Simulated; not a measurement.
A relaxation computed with an electronic-structure code, from input to last step.

```yaml
crystal:
  lattice:
    - [-7.406249828, 0.0, -6.8276762004]
    - [3.703124914, 6.4140004978, -6.8276762004]
    - [3.703124914, -6.4140004978, -6.8276762004]
  atoms:
    - { symbol: Ir, position: [0.8408967486, 0.3310337793, 0.8374457502], spin: 2.0 }
    - { symbol: Sn, position: [0.5, 1.0, 0.5] }
    - { symbol: Sn, position: [0.6666666667, 0.1666666667, 0.1666666667] }
    - { symbol: Sn, position: [0.1666666667, 0.1666666667, 0.6666666667] }
    - { symbol: Sn, position: [0.6666666667, 0.6666666667, 0.6666666667] }
    - { symbol: Sn, position: [0.3333333333, 0.3333333333, 0.3333333333] }
    - { symbol: Sn, position: [0.0, 0.0, 0.0] }
    - { symbol: Sn, position: [0.8333333333, 0.8333333333, 0.3333333333] }
    - { symbol: Sn, position: [0.5, 0.5, 0.0] }
    - { symbol: Sn, position: [0.3333333333, 0.8333333333, 0.8333333333] }
    - { symbol: Sn, position: [1.0, 0.5, 0.5] }
    - { symbol: Sn, position: [0.1666666667, 0.6666666667, 0.1666666667] }
    - { symbol: S, position: [0.7503997624, 0.4298350593, 0.6039694095] }
    - { symbol: S, position: [0.4278500044, 0.0945166711, 0.2611833377] }
    - { symbol: S, position: [0.6017840755, 0.2627096981, 0.930950503] }
    - { symbol: S, position: [0.0945166711, 0.2611833377, 0.4278500044] }
    - { symbol: S, position: [0.5945166711, 0.7611833377, 0.4278500044] }
    - { symbol: S, position: [0.2611833377, 0.4278500044, 0.0945166711] }
    - { symbol: S, position: [0.9273061846, 0.0922242903, 0.7532824597] }
    - { symbol: S, position: [0.7611833377, 0.9278500044, 0.0945166711] }
    - { symbol: S, position: [0.4278500044, 0.5945166711, 0.7611833377] }
    - { symbol: S, position: [0.2611833377, 0.9278500044, 0.5945166711] }
    - { symbol: S, position: [0.9278500044, 0.5945166711, 0.2611833377] }
    - { symbol: S, position: [0.0945166711, 0.7611833377, 0.9278500044] }
    - { symbol: S, position: [0.4054833289, 0.2388166623, 0.5721499956] }
    - { symbol: S, position: [0.0721499956, 0.9054833289, 0.2388166623] }
    - { symbol: S, position: [0.2388166623, 0.0721499956, 0.9054833289] }
    - { symbol: S, position: [0.7388166623, 0.0721499956, 0.4054833289] }
    - { symbol: S, position: [0.2388166623, 0.5721499956, 0.4054833289] }
    - { symbol: S, position: [0.9096796768, 0.2382749585, 0.0731371009] }
    - { symbol: S, position: [0.5721499956, 0.9054833289, 0.7388166623] }
    - { symbol: S, position: [0.4054833289, 0.7388166623, 0.0721499956] }
    - { symbol: S, position: [0.0753489678, 0.4120875732, 0.7459200245] }
    - { symbol: S, position: [0.9054833289, 0.7388166623, 0.5721499956] }
    - { symbol: S, position: [0.5721499956, 0.4054833289, 0.2388166623] }
    - { symbol: S, position: [0.7464070893, 0.5700560629, 0.9103802773] }
  host:
    lattice:
      - [3.703124914, 0.0, 0.0]
      - [-1.851562457, 3.2070002489, 0.0]
      - [0.0, 0.0, 6.8276762004]
    atoms:
      - { symbol: Sn, position: [0.0, 0.0, 0.0] }
      - { symbol: S, position: [0.3333333333, 0.6666666667, 0.2164499868] }
      - { symbol: S, position: [0.6666666667, 0.3333333333, 0.7835500132] }
basis:
  ecutwfc: 420
  xc_grid: 2
kpoints:
  mp_grid: { grid: [2, 2, 2], shift: [0.5, 0.5, 0.5] }
hamiltonian:
  xc: pbe
scf:
  occupations: { method: gaussian, width: 0.01 }
output:
  forces: true
  stress: false
  eigenvalues: true
  populations: true
  charged_corrections:
    defect_position: [0.83333333, 0.33333333, 0.83333333]
    epsilon: [[16.6789, 0.0, 0.0], [0.0, 16.6789, 0.0], [0.0, 0.0, 3.6595]]
magnetization:
  spin_polarized: true
relax:
  adjacent_minimum: "off"
  f_tol: 0.025
  max_steps: 45
```

```bash
dft run input.yaml --threads 4 --pin off --max-ram 10240MiB --backend cpu --events-out ev --progress --plain --runs-dir out
```

Method: DFT PBE, scalar-relativistic, plane waves, PAW.

The cell holds a point defect: Ir on a Sn site (a), neutral.

Of 11 frames 5 are shown, positions in Å and forces in eV/Å; the SCF threshold varies from step to step.

```xyz
36
Lattice="-7.4062 0.0000 -6.8277 3.7031 6.4140 -6.8277 3.7031 -6.4140 -6.8277" Properties=species:S:1:pos:R:3:forces:R:3 pbc="T T T" step=1 free_energy_over_end_meV_per_atom=43.95
Ir   -1.9009   -3.2481  -13.7194    0.7076    0.3797   -0.0708
Sn    1.8516    3.2070  -13.6554    0.0034   -0.0070    0.0233
Sn   -3.7031    0.0000   -6.8277    0.0001   -0.1179   -0.2028
Sn    1.8516   -3.2070   -6.8277    0.2240    0.0004   -0.1425
Sn    0.0000    0.0000  -13.6554    0.0727   -0.1922   -0.3021
Sn    0.0000    0.0000   -6.8277   -0.0571    0.0281   -0.0697
Sn    0.0000    0.0000    0.0000   -0.0611    0.1613    0.1466
Sn   -1.8516    3.2070  -13.6554    0.0076   -0.0275   -0.0322
Sn   -1.8516    3.2070   -6.8277   -0.1757    0.1034   -0.2695
Sn    3.7031    0.0000  -13.6554    0.0114   -0.0074    0.0176
Sn   -3.7031    0.0000  -13.6554    0.2689   -0.2545   -0.0522
Sn    1.8516    3.2070   -6.8277    0.0000    0.0231   -0.0163
S    -1.7293   -1.1169  -12.1820   -0.8684   -1.1857   -1.2615
S    -1.8516   -1.0690   -5.3498    0.0192   -0.0010    0.0029
S    -0.0367   -4.2861  -12.2587   -1.1999    0.7365   -0.7846
S     1.8516   -1.0690   -5.3498    0.0846    0.0239   -0.0472
S     0.0000    2.1380  -12.1775   -0.0079    0.0205   -0.0157
S     0.0000    2.1380   -5.3498   -0.0231   -0.0088    0.0084
S    -3.7368   -4.2400  -12.1042    1.0980    0.3633   -1.7147
S    -1.8516    5.3450  -12.1775   -0.0068   -0.0150    0.0094
S     1.8516   -1.0690  -12.1775    0.0924   -0.0115   -0.0498
S     3.7031    2.1380  -12.1775   -0.0484    0.0088   -0.0265
S    -3.7031    2.1380  -12.1775    0.0000   -0.0388    0.0060
S     5.5547   -1.0690  -12.1775    0.0090   -0.0340   -0.0154
S     0.0000   -2.1380   -8.3055   -0.0117   -0.0080    0.0232
S     3.7031    4.2760   -8.3055   -0.0152   -0.0300    0.0272
S     1.8516   -5.3450   -8.3055   -0.0415   -0.0146    0.0219
S    -3.7031   -2.1380   -8.3055    0.0011   -0.0017    0.0032
S     1.8516    1.0690   -8.3055    0.0008   -0.0086    0.0318
S    -5.5841    1.0592   -8.3372   -0.0711    1.2355    1.3134
S     1.8516    1.0690  -15.1332   -0.0038   -0.0167   -0.0095
S     0.0000    4.2760   -8.3055   -0.0080    0.0050    0.0063
S     3.7302   -2.1412   -8.4210    0.7731   -0.6222    1.9331
S    -1.8516    1.0690  -15.1332   -0.0201    0.0930    0.0102
S    -1.8516    1.0690   -8.3055    0.1123   -0.0899   -0.0528
S    -0.0458   -2.1828  -15.2042   -0.8663   -0.4895    1.5512
36
Lattice="-7.4062 0.0000 -6.8277 3.7031 6.4140 -6.8277 3.7031 -6.4140 -6.8277" Properties=species:S:1:pos:R:3:forces:R:3 pbc="T T T" step=3 free_energy_over_end_meV_per_atom=0.29
Ir   -1.8524   -3.2075  -13.6929    0.0130    0.0079   -0.1216
Sn    1.8502    3.1988  -13.6542    0.0012    0.0411   -0.0519
Sn   -3.6976    0.0044   -6.8355    0.0011   -0.0098    0.0017
Sn    1.8597   -3.2237   -6.8310   -0.0474    0.0365   -0.0355
Sn   -0.0110   -0.0036  -13.6656    0.0007   -0.0117   -0.0123
Sn    0.0052   -0.0058   -6.8372   -0.0182   -0.0459    0.0006
Sn   -0.0025    0.0092    0.0025   -0.0187   -0.0563   -0.0129
Sn   -1.8543    3.2086  -13.6551    0.0072    0.0282   -0.0461
Sn   -1.8552    3.1995   -6.8405   -0.0055   -0.0109    0.0064
Sn    3.6964   -0.0059  -13.6645    0.0023   -0.0188    0.0022
Sn   -3.7025    0.0003  -13.6605    0.0330   -0.0173    0.0162
Sn    1.8495    3.2007   -6.8335    0.0053    0.0454    0.0059
S    -1.8527   -1.2410  -12.3164    0.0086   -0.0666   -0.0593
S    -1.8555   -1.0604   -5.3575   -0.0097   -0.0176    0.0121
S    -0.1476   -4.1883  -12.3178   -0.0570    0.0115   -0.0584
S     1.8386   -1.0673   -5.3493   -0.0288    0.0312   -0.0162
S    -0.0111    2.1236  -12.1834    0.0309   -0.0144    0.0187
S    -0.0155    2.1333   -5.3583    0.0219    0.0185    0.0016
S    -3.5546   -4.1914  -12.3095    0.0605    0.0404   -0.0556
S    -1.8459    5.3289  -12.1747   -0.0184   -0.0216   -0.0047
S     1.8631   -1.0647  -12.1810    0.0272    0.0138   -0.0141
S     3.7136    2.1300  -12.1826   -0.0039    0.0134    0.0108
S    -3.7003    2.1243  -12.1787   -0.0285    0.0004   -0.0008
S     5.5585   -1.0653  -12.1820    0.0001   -0.0040   -0.0046
S     0.0121   -2.1516   -8.3073    0.0037   -0.0136    0.0176
S     3.7051    4.2895   -8.3028   -0.0103   -0.0060    0.0012
S     1.8254   -5.3680   -8.3238    0.0067    0.0197    0.0300
S    -3.7066   -2.1282   -8.3084    0.0131   -0.0108    0.0239
S     1.8593    1.0569   -8.3132    0.0141    0.0162    0.0070
S    -5.5580    1.2217   -8.1926    0.0010    0.1146    0.0868
S     1.8364    1.0555  -15.1424   -0.0050    0.0251    0.0308
S    -0.0125    4.2686   -8.3143    0.0055   -0.0221    0.0118
S     3.8346   -2.2108   -8.1926    0.0961   -0.1115    0.0799
S    -1.8610    1.0966  -15.1515    0.0209    0.0090    0.0327
S    -1.8264    1.0481   -8.3272    0.0026    0.0094    0.0205
S    -0.1330   -2.2221  -15.0259   -0.1250   -0.0232    0.0754
36
Lattice="-7.4062 0.0000 -6.8277 3.7031 6.4140 -6.8277 3.7031 -6.4140 -6.8277" Properties=species:S:1:pos:R:3:forces:R:3 pbc="T T T" step=6 free_energy_over_end_meV_per_atom=0.07
Ir   -1.8521   -3.2122  -13.7138   -0.0111    0.0326   -0.1041
Sn    1.8504    3.2036  -13.6594   -0.0024   -0.0006    0.0014
Sn   -3.6972    0.0019   -6.8309    0.0092    0.0062    0.0030
Sn    1.8522   -3.2193   -6.8301    0.0042   -0.0084   -0.0011
Sn   -0.0094   -0.0009  -13.6600   -0.0149    0.0046    0.0062
Sn    0.0041   -0.0068   -6.8359   -0.0039   -0.0005   -0.0026
Sn   -0.0081    0.0032   -0.0014   -0.0032    0.0096    0.0006
Sn   -1.8527    3.2100  -13.6603    0.0033   -0.0034   -0.0084
Sn   -1.8551    3.1954   -6.8339   -0.0021   -0.0084   -0.0007
Sn    3.6961   -0.0059  -13.6637    0.0014    0.0025   -0.0041
Sn   -3.6966   -0.0004  -13.6584    0.0106    0.0013    0.0023
Sn    1.8503    3.2041   -6.8312   -0.0018   -0.0020    0.0032
S    -1.8537   -1.2538  -12.3264    0.0134    0.0001    0.0349
S    -1.8574   -1.0642   -5.3537   -0.0027    0.0007    0.0017
S    -0.1561   -4.1890  -12.3254   -0.0039    0.0002    0.0228
S     1.8327   -1.0621   -5.3504    0.0025    0.0049   -0.0038
S    -0.0054    2.1255  -12.1807    0.0009   -0.0039   -0.0013
S    -0.0119    2.1357   -5.3545    0.0022    0.0020    0.0023
S    -3.5474   -4.1877  -12.3227    0.0022   -0.0114    0.0153
S    -1.8527    5.3224  -12.1772   -0.0016    0.0031    0.0001
S     1.8681   -1.0627  -12.1799   -0.0030   -0.0032   -0.0018
S     3.7118    2.1351  -12.1811   -0.0006   -0.0023    0.0007
S    -3.7011    2.1265  -12.1793   -0.0014   -0.0048   -0.0004
S     5.5585   -1.0645  -12.1809   -0.0027    0.0002    0.0082
S     0.0116   -2.1506   -8.3088    0.0055    0.0001   -0.0045
S     3.7012    4.2888   -8.3067    0.0030   -0.0011   -0.0045
S     1.8221   -5.3653   -8.3202   -0.0026    0.0021   -0.0022
S    -3.7041   -2.1262   -8.3084    0.0000    0.0011   -0.0015
S     1.8640    1.0594   -8.3095    0.0038   -0.0041    0.0042
S    -5.5559    1.2228   -8.1901   -0.0030   -0.0012    0.0168
S     1.8361    1.0592  -15.1381   -0.0008   -0.0019    0.0021
S    -0.0130    4.2644   -8.3103   -0.0055   -0.0009    0.0023
S     3.8393   -2.2201   -8.1889   -0.0044   -0.0123    0.0028
S    -1.8535    1.0993  -15.1474   -0.0002    0.0070   -0.0022
S    -1.8248    1.0477   -8.3217    0.0058    0.0003   -0.0030
S    -0.1391   -2.2201  -15.0202    0.0036   -0.0081    0.0152
36
Lattice="-7.4062 0.0000 -6.8277 3.7031 6.4140 -6.8277 3.7031 -6.4140 -6.8277" Properties=species:S:1:pos:R:3:forces:R:3 pbc="T T T" step=9 free_energy_over_end_meV_per_atom=0.01
Ir   -1.8516   -3.2136  -13.7491   -0.0224    0.0539   -0.0143
Sn    1.8502    3.2040  -13.6571   -0.0006   -0.0005   -0.0012
Sn   -3.6917    0.0041   -6.8271    0.0026   -0.0001   -0.0017
Sn    1.8505   -3.2246   -6.8270    0.0000   -0.0026   -0.0032
Sn   -0.0141    0.0035  -13.6560   -0.0055    0.0036    0.0042
Sn    0.0073   -0.0091   -6.8367    0.0002    0.0008    0.0043
Sn   -0.0133    0.0045    0.0011   -0.0033    0.0026    0.0011
Sn   -1.8520    3.2141  -13.6634    0.0003   -0.0025   -0.0020
Sn   -1.8541    3.1899   -6.8270    0.0012   -0.0005   -0.0043
Sn    3.6922   -0.0076  -13.6645    0.0012    0.0011    0.0019
Sn   -3.6916    0.0028  -13.6543    0.0042    0.0020    0.0008
Sn    1.8502    3.2039   -6.8252   -0.0004    0.0003   -0.0013
S    -1.8528   -1.2638  -12.3327    0.0068    0.0004    0.0185
S    -1.8551   -1.0636   -5.3505   -0.0002   -0.0016   -0.0002
S    -0.1648   -4.1843  -12.3293   -0.0070   -0.0072   -0.0106
S     1.8354   -1.0632   -5.3507    0.0003    0.0001   -0.0008
S    -0.0071    2.1280  -12.1786   -0.0016   -0.0009    0.0022
S    -0.0106    2.1324   -5.3488    0.0007    0.0007   -0.0004
S    -3.5405   -4.1832  -12.3304    0.0106   -0.0165    0.0003
S    -1.8529    5.3246  -12.1782   -0.0018    0.0039    0.0012
S     1.8655   -1.0637  -12.1789   -0.0031   -0.0002   -0.0009
S     3.7103    2.1326  -12.1784    0.0006    0.0001   -0.0002
S    -3.6981    2.1279  -12.1761    0.0018    0.0001    0.0020
S     5.5553   -1.0631  -12.1761    0.0018   -0.0012   -0.0013
S     0.0129   -2.1533   -8.3075    0.0017    0.0009   -0.0004
S     3.6983    4.2902   -8.3050   -0.0022   -0.0008    0.0018
S     1.8180   -5.3671   -8.3209   -0.0020   -0.0004    0.0007
S    -3.7014   -2.1229   -8.3073    0.0012   -0.0009    0.0008
S     1.8678    1.0605   -8.3049   -0.0013   -0.0017   -0.0023
S    -5.5563    1.2139   -8.1955    0.0069   -0.0001    0.0149
S     1.8326    1.0599  -15.1355    0.0017   -0.0028   -0.0008
S    -0.0145    4.2605   -8.3053    0.0008    0.0003   -0.0007
S     3.8327   -2.2161   -8.1924   -0.0021   -0.0145   -0.0104
S    -1.8533    1.1034  -15.1485   -0.0009    0.0043    0.0003
S    -1.8204    1.0469   -8.3209    0.0005    0.0019    0.0001
S    -0.1320   -2.2152  -15.0224    0.0095   -0.0218    0.0018
36
Lattice="-7.4062 0.0000 -6.8277 3.7031 6.4140 -6.8277 3.7031 -6.4140 -6.8277" Properties=species:S:1:pos:R:3:forces:R:3 pbc="T T T" step=11 free_energy_over_end_meV_per_atom=0.00
Ir   -1.8530   -3.2101  -13.7529    0.0006   -0.0023    0.0004
Sn    1.8502    3.2037  -13.6575    0.0002    0.0000    0.0007
Sn   -3.6909    0.0046   -6.8277   -0.0018    0.0000    0.0003
Sn    1.8503   -3.2263   -6.8264    0.0001    0.0026   -0.0007
Sn   -0.0147    0.0042  -13.6561   -0.0006    0.0000    0.0005
Sn    0.0079   -0.0096   -6.8339    0.0026   -0.0014    0.0018
Sn   -0.0137    0.0049   -0.0006    0.0005   -0.0005    0.0015
Sn   -1.8519    3.2145  -13.6631   -0.0005    0.0014   -0.0002
Sn   -1.8538    3.1885   -6.8265    0.0016    0.0023   -0.0002
Sn    3.6918   -0.0081  -13.6628   -0.0006   -0.0017    0.0012
Sn   -3.6910    0.0034  -13.6545   -0.0016    0.0005    0.0000
Sn    1.8503    3.2037   -6.8255   -0.0001   -0.0001    0.0003
S    -1.8526   -1.2631  -12.3320    0.0009   -0.0012   -0.0002
S    -1.8557   -1.0641   -5.3497    0.0000   -0.0002   -0.0007
S    -0.1671   -4.1837  -12.3317   -0.0007   -0.0007   -0.0006
S     1.8369   -1.0642   -5.3499   -0.0008    0.0003   -0.0011
S    -0.0073    2.1281  -12.1783   -0.0003    0.0002   -0.0002
S    -0.0100    2.1326   -5.3475   -0.0003   -0.0002    0.0002
S    -3.5388   -4.1840  -12.3318    0.0006   -0.0012   -0.0006
S    -1.8533    5.3260  -12.1793    0.0003   -0.0018    0.0008
S     1.8641   -1.0644  -12.1786    0.0003    0.0001    0.0001
S     3.7099    2.1323  -12.1774    0.0000    0.0001   -0.0007
S    -3.6978    2.1283  -12.1758    0.0006   -0.0005    0.0002
S     5.5563   -1.0632  -12.1762   -0.0001   -0.0001    0.0000
S     0.0135   -2.1531   -8.3063   -0.0009   -0.0001   -0.0006
S     3.6980    4.2897   -8.3054   -0.0004    0.0009    0.0008
S     1.8163   -5.3680   -8.3209    0.0001    0.0011   -0.0007
S    -3.7012   -2.1228   -8.3074    0.0005   -0.0005    0.0004
S     1.8673    1.0599   -8.3041   -0.0007    0.0006   -0.0008
S    -5.5558    1.2151   -8.1953    0.0010    0.0010    0.0001
S     1.8330    1.0592  -15.1352    0.0004    0.0004    0.0004
S    -0.0148    4.2603   -8.3045    0.0003    0.0001   -0.0010
S     3.8304   -2.2159   -8.1943    0.0022   -0.0008   -0.0010
S    -1.8534    1.1044  -15.1491    0.0005    0.0005    0.0018
S    -1.8183    1.0461   -8.3202   -0.0016    0.0011   -0.0015
S    -0.1301   -2.2161  -15.0227   -0.0023    0.0000   -0.0007
```

The run took 21 min on 4 threads of Arm Neoverse V1, on a shared host, peak memory 4 GiB.

Spin-orbit coupling is left out, which matters for the bands of heavy elements.